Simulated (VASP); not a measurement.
A run of VASP 6.6.1:

The input INCAR:

```
SYSTEM = YC2
  PREC = Accurate
  ENCUT = 520
  EDIFF = 1E-6
  ISMEAR = 0
  SIGMA = 0.05
  LREAL = .FALSE.
  LASPH = .TRUE.
  NELM = 80
  ALGO = Normal
  ISIF = 2
  LWAVE = .FALSE.
  LCHARG = .FALSE.
  MAGMOM = 0 0 0 0 0 0 0 0 0
  LORBIT = 11
  LSORBIT = .TRUE.
  GGA_COMPAT = .FALSE.
  LMAXMIX = 4
  GGA = ML
  LUSE_VDW = .TRUE.
  AGGAC = 0.0
  ZAB_VDW = -1.8867
  ICORELEVEL = 1
```

File KPOINTS:

```
Automatic mesh
0
G
  7 7 7
  0 0 0
```

Contents of POSCAR:

```
YC2
1.0
   -1.8385500000      1.8385500000      3.0941000000
    1.8385500000     -1.8385500000      3.0941000000
    1.8385500000      1.8385500000     -3.0941000000
Y C
1 2
Cartesian
    0.0000000000      0.0000000000      0.0000000000
    0.0000000000      0.0000000000      3.7432421800
    0.0000000000      0.0000000000      2.4449578200
```

Potentials or basis: VASP PAW PBE potentials, release 64 (Y_sv, C).

Command:

```bash
$ cat potpaw_PBE.64/Y_sv/POTCAR potpaw_PBE.64/C/POTCAR > POTCAR
$ mpirun -np 1 vasp_ncl > vasp.out
```

Hardware: 1 thread of AMD EPYC 9R45 96-Core Processor (Zen 5), on a shared host.

Task: How long does it take, and how much memory?

Result: Wall time 98 s on 1 thread of AMD EPYC 9R45 96-Core Processor (Zen 5) (shared host), peak memory 0.51 GiB. Counts: scf iterations 15, k points 40.
